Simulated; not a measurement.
# W (Im-3m): a series of runs, part 2 of 2

**5. Band structure, HSEsol**

Contents of input.yaml:

```yaml
crystal:
  lattice:
    - [-1.582345, 1.582345, 1.582345]
    - [1.582345, -1.582345, 1.582345]
    - [1.582345, 1.582345, -1.582345]
  atoms:
    - { symbol: W, position: [0.0, 0.0, 0.0] }
hamiltonian:
  xc:
    exchange: hjs_pbesol
    correlation: pbesol
    exx: { coeff: 0.25, omega: 0.207 }
  pseudopotentials: { kind: paw }
kpoints:
  mp_grid: { grid: [6, 6, 6] }
  band_path:
    path:
      - [[0.0, 0.0, 0.0], [0.5, -0.5, 0.5], [0.0, 0.0, 0.5], [0.0, 0.0, 0.0], [0.25, 0.25, 0.25], [0.5, -0.5, 0.5]]
      - [[0.25, 0.25, 0.25], [0.0, 0.0, 0.5]]
    npoints: 4
scf:
  occupations: { method: fermi_dirac, width: 0.05 }
  n_extra_bands: 6
output:
  forces: true
  stress: true
  eigenvalues: true
  fatbands: false
```

Command:

```sh
$ dft run input.yaml --threads 2 --pin off --max-ram 5632MiB --backend cpu --events-out ev --progress --plain --runs-dir out
```

It took 51 s on 2 threads of Intel Xeon at 2.70GHz, shared host; peak memory 0.56 GiB.

It converged, with:

```yaml
Free_energy: -10290.6646 eV
Pressure: -9.0 GPa
Band_gap_on_the_k_mesh: none (metal or under the smearing width)
```

Levels at the corners of the path, in eV from the Fermi level:
```tsv
point	band 4	band 5	band 6	band 7	band 8	band 9	band 10	band 11
Γ	-40.33	-11.13	-1.76	-1.76	-1.76	2.80	2.80	15.15
H	-41.35	-6.78	-6.78	5.71	5.71	5.71	8.74	8.74
N	-40.33	-7.38	-4.40	0.21	2.67	3.73	6.75	12.00
Γ	-40.33	-11.13	-1.76	-1.76	-1.76	2.80	2.80	15.15
P	-41.09	-3.79	-3.79	-3.79	3.95	3.95	7.25	13.06
H	-41.35	-6.78	-6.78	5.71	5.71	5.71	8.74	8.74
P	-41.09	-3.79	-3.79	-3.79	3.95	3.95	7.25	13.06
N	-40.33	-7.38	-4.40	0.21	2.67	3.73	6.75	12.00
```

Caveat: the k mesh is coarse (spacing up to 0.47 Å⁻¹), so the values aren't converged, least of all with exact exchange; spin-orbit coupling is left out, which moves the levels of the heavy elements; the PAW data sets come from PBE, with cores solved anew for the run's functional, which leaves a small shift of forces and pressure; the thresholds are loose for stress.

**6. Density of states, r2SCAN50+D3(BJ), spin-orbit coupling, no magnetisation**

Contents of input.yaml:

```yaml
crystal:
  lattice:
    - [-1.582345, 1.582345, 1.582345]
    - [1.582345, -1.582345, 1.582345]
    - [1.582345, 1.582345, -1.582345]
  atoms:
    - { symbol: W, position: [0.0, 0.0, 0.0] }
hamiltonian:
  xc: r2scan50
  pseudopotentials: { kind: paw_fr }
  dispersion: d3bj
magnetization:
  noncollinear: true
  spin_orbit: true
kpoints:
  mp_grid: { grid: [6, 6, 6] }
scf:
  occupations: { method: methfessel_paxton, width: 0.2 }
  n_extra_bands: 6
output:
  forces: true
  stress: true
  eigenvalues: true
  dos: { projected: false, de: 0.05 }
```

Potentials or basis: built-in PAW.

Command:

```sh
$ dft run input.yaml --threads 2 --pin off --max-ram 5632MiB --backend cpu --events-out ev --progress --plain --runs-dir out
```

Output:

```text
Warning: the engine holds no damping parameters fitted to this dispersion correction and functional, so the run takes those fitted to r2scan50 beside the three-body term, which d3bj leaves out (hamiltonian.dispersion, under Limitations)
Warning: output.stress: scf.convergence.dr2_threshold = 1e-7 eV (the SCF's general default) is looser than the 1e-10 eV advised for a printed stress (1e-10 eV for each atom of the cell: 1). What an SCF threshold leaves in a stress goes as its square root, and in the free energy as the threshold itself, and one threshold admits the most on a small cell: of the crystals measured, under no hybrid functional and no lock of the moments, on runs that ended without the residual-converged pass, on stresses that held no estimate of that error, the worst erred by over 100 MPa in a component at 1e-7 eV an atom and by under 5 at 1e-10. Set scf.convergence.dr2_threshold to 1e-10 eV or tighter. The threshold is an SCF's pass mark: one that does not reach it within its budget of iterations ends unconverged, or closes short of it on a stop that the run arms, and scf.convergence.dr2_threshold's page says what that costs each kind of run
Warning: output.stress: scf.exx.energy_threshold = 1e-6 eV is looser than the 1e-8 eV advised for a stress under a hybrid functional (1e-8 eV for each atom of the cell: 1). Every SCF of the exchange loop can meet its threshold on dr2 while the loop round them stops early: no threshold on dr2 bounds what that leaves in the stress. Set scf.exx.energy_threshold to 1e-8 eV or tighter. The threshold is the loop's pass mark: a loop that does not reach it within its budget of cycles ends unconverged, and scf.exx.energy_threshold's page has the law
Warning: RAYON_NUM_THREADS=2 ignored (pool sized by the plan → 2); use --threads N
scf.n_extra_bands = 6 over 14 filled bands (N_el = 14.0): the run solves 20 bands
Engine: dft, x86_64-unknown-linux-gnu
Pseudopotentials: kind: paw_fr
Pseudopotential: W, paw_fr, valence charge 14, recommended cutoff 500 eV (meta_gga), W.paw#standard-fr
Functional definition: r2SCAN50
  parameter a = 0.5
  parameter k0 = 0.174
  parameter k1 = 0.065
  parameter a1 = 4.9479
[... 130 lines left out ...]
  E_paw        = -8561.800468  (= ΣΔE_a)
  E_vpaw       = -115.971125  (= ΣTr[D̂ρ^β])
  E_aug_tail   = -0.000053  (compensation charges beyond the density's cutoff)
  E_vtau       = 5.572856  (kinetic-family band-sum trace: ∫τ·v_τ [+ j·A + Jᵃ·Aᵃ] dr)
  E_ewald      = -1622.768677
  E_disp       = -0.520662  (pairwise vdW)
  E_core_change = -6.000542  (= ΣΔE_core)
  E_smearing   = 0.000000  (= −TS)
  E_closure    = -0.000000  (closes the sum)
  Σ components = -10353.164515   (vs F -10353.164515, Δ=0.00e0)
--- Forces (eV/Å), atoms counted from 1 ---
  atom   1  W     -0.00000000    -0.00000000    -0.00000000
  max |Σ_I F_I| component: 1.03e-25 eV/Å
--- Stress (GPa, compression-positive) ---
      -10.653033       0.000000       0.000000
       -0.000000     -10.653033      -0.000000
        0.000000      -0.000000     -10.653033
  P = ⅓ Tr σ = -10.6530 GPa (-106.530 kbar)
--- Band table (eV; the first three rows and the last of 16) ---
  k-point 0: bands = ["-61.1540", "-61.1540", "-29.1872", "-29.1872", "-18.5299", "-18.5299", "-18.5299", "-18.5299", "9.0474", "9.0474", "19.2735", "19.2735", "19.2735", "19.2735", "20.2539", "20.2539", "27.3953", "27.3953", "27.3953", "27.3953"]
  k-point 1: bands = ["-61.1044", "-61.1044", "-29.3160", "-29.3160", "-18.9339", "-18.9339", "-18.5971", "-18.5971", "10.6011", "10.6011", "18.6545", "18.6545", "19.2769", "19.2769", "21.7943", "21.7943", "26.2433", "26.2433", "27.3635", "27.3635"]
  k-point 2: bands = ["-61.0073", "-61.0073", "-29.5865", "-29.5865", "-19.6761", "-19.6761", "-18.7280", "-18.7280", "13.1127", "13.1127", "17.2289", "17.2289", "19.2739", "19.2739", "26.5674", "26.5674", "27.2535", "27.2535", "28.0330", "28.0330"]
  k-point 15: bands = ["-60.8130", "-60.8130", "-29.9627", "-29.9627", "-19.8806", "-19.8806", "-19.8806", "-19.8806", "14.3023", "14.3023", "14.3023", "14.3023", "29.6000", "29.6000", "29.6000", "29.6000", "30.6722", "30.6722", "30.8543", "30.8543"]
```

dos.tsv:

```text
# E-E_F[eV]	g_bin_mean(E)[states/eV]	N(E)
# format = dft-dos/2
# fermi_ev = 22.649929
# fermi_mp_grid = 6 6 6
# fermi_mp_shift = 0 0 0
# levels_connected = by_index
# tetrahedron_fermi_ev = 22.641109
# g_bin_mean(E): the states in a bin one row spacing wide, centred on E, divided by that spacing. States that the method places at a single energy (under output.dos.method: tetrahedron, those of a tetrahedron whose four corners have one energy) are counted whole in the row whose bin holds that energy (on the edge of two bins, in the lower row). The sum of g_bin_mean over a run of rows, times the row spacing, is the number of states from half a spacing under the first of them to half a spacing over the last (a plain sum, not the trapezoid rule).
-84.303939	0.000000e0	0.000000e0
-84.253939	0.000000e0	0.000000e0
-84.203939	0.000000e0	0.000000e0
-84.153939	0.000000e0	0.000000e0
-84.103939	0.000000e0	0.000000e0
-84.053939	0.000000e0	0.000000e0
[... 1901 lines left out ...]
11.046061	0.000000e0	2.000000e1
11.096061	0.000000e0	2.000000e1
```

It took 91 s on 2 threads of Intel Xeon at 2.70GHz, shared host; peak memory 0.89 GiB.

Results:

```yaml
Free_energy: -10353.1645 eV
Pressure: -10.7 GPa
Band_gap_on_the_k_mesh: none (metal or under the smearing width)
Density_of_states_at_the_Fermi_level: 0.11 states/eV per cell
```

States per cell in windows of 1 eV (zero at the Fermi level; states under -8 eV left out):
| from (eV) | total |
| --- | --- |
| -8.0 | 0.78 |
| -7.0 | 0.44 |
| -6.0 | 1.15 |
| -5.0 | 0.97 |
| -4.0 | 1.25 |
| -3.0 | 0.19 |
| -2.0 | 0.10 |
| -1.0 | 0.12 |
| 0.0 | 0.13 |
| 1.0 | 0.28 |
| 2.0 | 0.68 |
| 3.0 | 0.82 |
| 4.0 | 0.85 |
| 5.0 | 1.32 |
| 6.0 | 0.48 |
| 7.0 | 0.35 |

Caveat: the k mesh is coarse (spacing up to 0.47 Å⁻¹), so the values aren't converged, least of all with exact exchange; pairwise dispersion overbinds metals, which lowers pressure and volume; the PAW data sets come from PBE, with cores solved anew for the run's functional, which leaves a small shift of forces and pressure; the dispersion damping was fitted for another functional or another form of the correction; the thresholds are loose for stress.

**7. Summary**

| task | level | spin | k mesh | cutoff (eV) | smearing | points for each segment of the path | atoms under strain | mesh quality | gap on the mesh (eV) | pressure (GPa) |
| --- | --- | --- | --- | --- | --- | --- | --- | --- | --- | --- |
| band structure | LDA | SOC, no magnetisation | 9 × 9 × 9 | 420 | fermi-dirac 0.05 eV | 14 | - | not flagged | none | -8.8 |
| band structure | PBEsol | off | 12 × 12 × 12 | 420 | fermi-dirac 0.05 eV | 14 | - | not flagged | none | -3.0 |
| elastic constants | LDA | off | 9 × 9 × 9 | 420 | fermi-dirac 0.05 eV | - | clamped | not flagged | none | -9.0 |
| band structure | HSEsol | off | 6 × 6 × 6 | 420 | fermi-dirac 0.05 eV | 4 | - | coarse | none | -9.0 |
| density of states | r2SCAN50+D3(BJ) | SOC, no magnetisation | 6 × 6 × 6 | 500 | methfessel-paxton 0.2 eV | - | - | coarse | none | -10.7 |

Alike in all rows: potentials or basis built-in PAW; cell as given.

Caveats: some runs use coarse meshes; the PAW data sets come from PBE, with cores solved anew for the run's functional, which leaves a small shift of forces and pressure; spin-orbit coupling is left out, which moves the levels of the heavy elements (some runs); the thresholds are loose for stress (some runs); the cell is more than 3 GPa from zero pressure, which shifts response properties (some runs); elastic constants of metals need much finer meshes, so these are rough (some runs); pairwise dispersion overbinds metals, which lowers pressure and volume (some runs); the dispersion damping was fitted for another functional or another form of the correction (some runs).

Total energies depend on the potentials used, so only differences within one code and one set of settings carry meaning.
